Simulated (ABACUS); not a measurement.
Write the native input for ABACUS 3.10.1 that does the following.

```yaml
Task: band structure
Functional: r2SCAN
Potentials_or_basis: SG15 ONCV 1.2 PBE
Cutoff: 1143 eV
Density_cutoff: 4572 eV
Basis: plane waves
Occupations: fermi-dirac, width 0.05 eV
Spin: no spin polarisation
Radial_cutoff_of_the_potentials_pseudo_rcut: 10 bohr
Threshold_of_the_eigensolver: 1e-07 Ry
Density: read from an earlier self-consistent run
Path: G-X-S-R-A-Z-G-Y-X1-A1-T-Y, Z-T
Points_for_each_segment_of_the_path: 10
SCF_threshold_on_the_density: 1e-08
Max_SCF_steps: 100
Eigensolver: dav
Mixing: broyden
Mixing_share: 0.7
Symmetry_key: -1
Bands: 30
```

SnS:

```
CELL_PARAMETERS angstrom
2.07400 -5.74000 0.00000
2.07400 5.74000 0.00000
0.00000 0.00000 4.17700
ATOMIC_POSITIONS crystal
Sn 0.12000 0.88000 0.75000
Sn 0.88000 0.12000 0.25000
S 0.34900 0.65100 0.75000
S 0.65100 0.34900 0.25000
```

Measurements of this composition are mostly on another form, of space group No. 62.

These files were run (other wordings do the same):

INPUT

```
INPUT_PARAMETERS
suffix              SnS
calculation         nscf
basis_type          pw
pseudo_dir          ./
symmetry            -1
dft_functional      MGGA_X_R2SCAN+MGGA_C_R2SCAN
ecutwfc             84.0
pseudo_rcut         10
nspin               1
nbands              30
ks_solver           dav
smearing_method     fd
smearing_sigma      0.00367493
scf_thr             1e-08
scf_nmax            100
mixing_type         broyden
mixing_beta         0.7
mixing_tau          1
init_chg            file
pw_diag_thr         1e-07
out_band            1
kpar                4
```

STRU

```
ATOMIC_SPECIES
Sn 118.7100 Sn_ONCV_PBE-1.2.upf
S 32.0600 S_ONCV_PBE-1.2.upf

LATTICE_CONSTANT
1.8897261246

LATTICE_VECTORS
2.0740000000 -5.7400000000 0.0000000000
2.0740000000 5.7400000000 0.0000000000
0.0000000000 0.0000000000 4.1770000000

ATOMIC_POSITIONS
Direct

Sn
0.0
2
0.1200000000 0.8800000000 0.7500000000 1 1 1
0.8800000000 0.1200000000 0.2500000000 1 1 1

S
0.0
2
0.3490000000 0.6510000000 0.7500000000 1 1 1
0.6510000000 0.3490000000 0.2500000000 1 1 1
```

KPT

```
K_POINTS
14
Line
0.00000000 0.00000000 0.00000000 10 // G
0.28263877 0.28263877 0.00000000 10 // X
0.00000000 0.50000000 0.00000000 10 // S
0.00000000 0.50000000 0.50000000 10 // R
0.28263877 0.28263877 0.50000000 10 // A
0.00000000 0.00000000 0.50000000 10 // Z
0.00000000 0.00000000 0.00000000 10 // G
-0.50000000 0.50000000 0.00000000 10 // Y
-0.28263877 0.71736123 0.00000000 10 // X1
-0.28263877 0.71736123 0.50000000 10 // A1
-0.50000000 0.50000000 0.50000000 10 // T
-0.50000000 0.50000000 0.00000000 1 // Y
0.00000000 0.00000000 0.50000000 10 // Z
-0.50000000 0.50000000 0.50000000 1 // T
```

Potentials or basis: SG15 ONCV 1.2 PBE, plane waves.

The run is started by

```console
$ OMP_NUM_THREADS=1 mpirun -np 4 abacus > log
```

It gave:

| Property | Result |
| --- | --- |
| Band gap along the path | 0.92 eV, indirect (least direct gap 1.07 eV) |

Caveat: the density is read from an earlier self-consistent run, whose mesh may be coarse; spin-orbit coupling is left out, which moves the levels of the heavy elements; the cell was measured hot, at 905 K.

Wall time 3.4 min on 4 MPI ranks on Intel(R) Xeon(R) 6975P-C (Granite Rapids) (shared host), peak memory 1.2 GiB a rank.
